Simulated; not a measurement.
InGaN₂ (P3m1) from a database of computed structures, relaxed with r2SCAN. The symmetry is P3m1 (No. 156, trigonal); a = 3.359 Å, c = 5.505 Å in the conventional setting, 13.45 Å³ an atom. In has 4 N at 2.10–2.18 Å; Ga has 4 N at 1.92–2.03 Å; N has 1 Ga at 1.92 Å and 3 In at 2.10 Å; N has 3 Ga at 2.03 Å and 1 In at 2.18 Å.

The axes x, y and z are those of this cell:
```xyz
4
Lattice="3.3594 0.0000 0.0000 -1.6797 2.9093 0.0000 0.0000 0.0000 5.5048" Properties=species:S:1:pos:R:3 pbc="T T T"
In    0.0000    0.0000    5.4918
Ga    1.6797    0.9698    2.7275
N     1.6797    0.9698    0.8048
N     0.0000    0.0000    3.3155
```

Unstrained: With PBE the gap is 0.354 eV and direct, at Γ. r2SCAN gives a direct gap of 0.669 eV at Γ. With HSE06 the gap is 1.411 eV and direct, at Γ. Meshes: PBE 12×12×6, r2SCAN 12×12×6, HSE06 6×6×4. Strains are changes of length per length. After each strain the atoms were relaxed again with r2SCAN within the symmetry that the strain leaves, so tilts or polar shifts that break it weren't tested; points keep the names that they have in the unstrained zone. Spin-unpolarised throughout; all numbers are computed.

Question: Apply isotropic +3.36 % on every length. How far does the gap move, against the unstrained cell?

Answer: PBE: gap 0.35 before, 0 after (eV); it has closed; with r2SCAN the top three valence levels at Γ, grouped 2+1 from the top over 312 meV, become 2+1 over 245 meV. r2SCAN: the gap goes from 0.669 to 0.266 eV (-0.403 eV). HSE06: the gap goes from 1.411 to 0.936 eV (-0.475 eV). The r2SCAN energy rises by 61.1 meV an atom.

Question: For epitaxial -3.98 % in the xy plane, how far does the free direction move, and what happens to the gap?

Answer: The normal strain at zero normal stress is +2.34 %, 0.59 of the in-plane strain with the sign turned. PBE: the gap goes from 0.354 to 0.242 eV (-0.112 eV); with r2SCAN the top three valence levels at Γ, grouped 2+1 from the top over 312 meV, become 2+1 over 741 meV. r2SCAN: the gap goes from 0.669 to 0.554 eV (-0.115 eV). HSE06: the gap goes from 1.411 to 1.321 eV (-0.090 eV).

Question: Apply uniaxial +0.73 % along x, other directions held. How far does the gap move, against the unstrained cell?

Answer: PBE: the gap goes from 0.354 to 0.321 eV (-0.033 eV); with r2SCAN the top three valence levels at Γ, grouped 2+1 from the top over 312 meV, become 1+1+1 over 307 meV. r2SCAN: the gap goes from 0.669 to 0.635 eV (-0.034 eV). HSE06: the gap goes from 1.411 to 1.373 eV (-0.038 eV). The r2SCAN energy rises by 0.6 meV an atom.

Question: Estimate what uniaxial -1.18 % along y, other directions held does to the gap.

Answer: PBE: the gap goes from 0.354 to 0.349 eV (-0.005 eV); with r2SCAN the top three valence levels at Γ, grouped 2+1 from the top over 312 meV, become 1+1+1 over 377 meV. r2SCAN: the gap goes from 0.669 to 0.665 eV (-0.004 eV). HSE06: the gap goes from 1.411 to 1.416 eV (+0.005 eV). The r2SCAN energy rises by 1.5 meV an atom.

Spin-orbit coupling is left out, which matters wherever the heavy atoms make up the band edges.

The meshes of the hybrids are coarse, so their gaps aren't converged to the digits shown.

The splittings at Γ are without spin-orbit coupling, which regroups them where it is of like size or larger.

Wall times with 4 atoms in the input: PBE single point (5 runs), 8.1 to 22 s each; r2SCAN single point (5 runs), 18 to 54 s each; HSE06 single point (5 runs), 1.8 to 7 min each. They ran on 4 threads of Intel Xeon at 2.5 GHz (Skylake/Cascade Lake). Launch command: `dft run input.yaml --threads 4 --pin off --max-ram 4608MiB --backend cpu --events-out ev --progress --plain --runs-dir out`. The times give a sense of scale, and aren't a controlled comparison. The hosts were shared with other jobs. The program was a development build.
